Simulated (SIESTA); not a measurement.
## K2S in SIESTA: the effect of functional

K2S:

```xyz
3
Lattice="0.0000 3.7069 3.7069 3.7069 0.0000 3.7069 3.7069 3.7069 0.0000" Properties=species:S:1:pos:R:3 pbc="T T T"
K     1.8535    1.8535    1.8535
K     5.5604    5.5604    5.5604
S     0.0000    0.0000    0.0000
```

The cell is a database's computed one.

Alike in all runs:

```yaml
Program: SIESTA 5.4.2
Task: band structure
Basis: DZP (energy shift 0.003 Ry; two zetas on semicore shells; d shell added on K)
Grid_cutoff: 800 Ry
Energy_shift: 0.003 Ry
k_mesh: 6 × 6 × 6
Occupations: fermi-dirac, width 0.05 eV
Spin: no spin polarisation
```

**Question.** One run gave: gap on the mesh 2.17 eV; pressure -1.8 GPa. Which functional did it use?
A. LDA
B. PBE
C. PBEsol

**Answer.** A.

```tsv
functional	potentials or basis	gap on the mesh (eV)	pressure (GPa)
PBE	PseudoDojo 0.4 standard (PBE files)	2.44	0.4
LDA	PseudoDojo 0.4 standard (LDA files)	2.17	-1.8
PBEsol	PseudoDojo 0.4 standard (PBEsol files)	2.34	-0.6
```

Caveats: the basis of atomic orbitals isn't converged, which shifts pressures, moduli and gaps.

Wall times with 3 atoms in the input: LDA band structure, 51 s; PBE band structure, 52 s; PBEsol band structure, 59 s. They ran on one thread of Arm Neoverse V2. Launch command of the longest: `siesta K2S.fdf > K2S.out 2>&1`. This isn't a like-for-like benchmark. The hosts were shared, so the times are rough.
